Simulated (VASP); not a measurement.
The system is WO3.

```xyz
8
Lattice="5.3031 0.0000 0.0000 0.0000 5.3031 0.0000 0.0000 0.0000 3.9348" Properties=species:S:1:pos:R:3 pbc="T T T"
W     0.0000    2.6515    0.2613
W     2.6515    0.0000    3.6735
O     0.0000    2.6515    1.9910
O     2.6515    0.0000    1.9438
O     1.3258    1.3258    0.0000
O     3.9773    1.3258    0.0000
O     3.9773    3.9773    0.0000
O     1.3258    3.9773    0.0000
```

Program: VASP 6.6.1. Alike in all runs: task band structure; no spin polarisation; cell as given; k mesh 4 × 4 × 5; cutoff (eV) 520; smearing fermi-dirac 0.05 eV.

**Question.** Order these runs on this cell by their pressure, lowest first.
A. level RPBE; potentials or basis VASP PAW PBE potentials, release 64 (W_sv, O)
B. level PBEsol; potentials or basis VASP PAW PBE potentials, release 64 (W_sv, O)
C. level LDA; potentials or basis VASP PAW LDA potentials, release 64 (W_sv, O)

**Answer.** C (0.8 GPa), B (4.6 GPa), A (13.0 GPa).

Caveats: the cell was measured hot, at 1200 K; the PAW data sets were made with another functional, which shifts forces and pressure a little (some runs).

Runs at the PBE level aren't shown here.

Wall time of the runs with 8 atoms in the input: LDA band structure, 4.9 min; PBEsol band structure, 5.5 min; RPBE band structure, 6.1 min. They ran on one MPI rank of Intel Xeon Platinum 8259CL (Skylake/Cascade Lake). Launch command: `mpirun -np 1 vasp_std > vasp.out`. This isn't a like-for-like benchmark. The hosts were shared with other jobs.
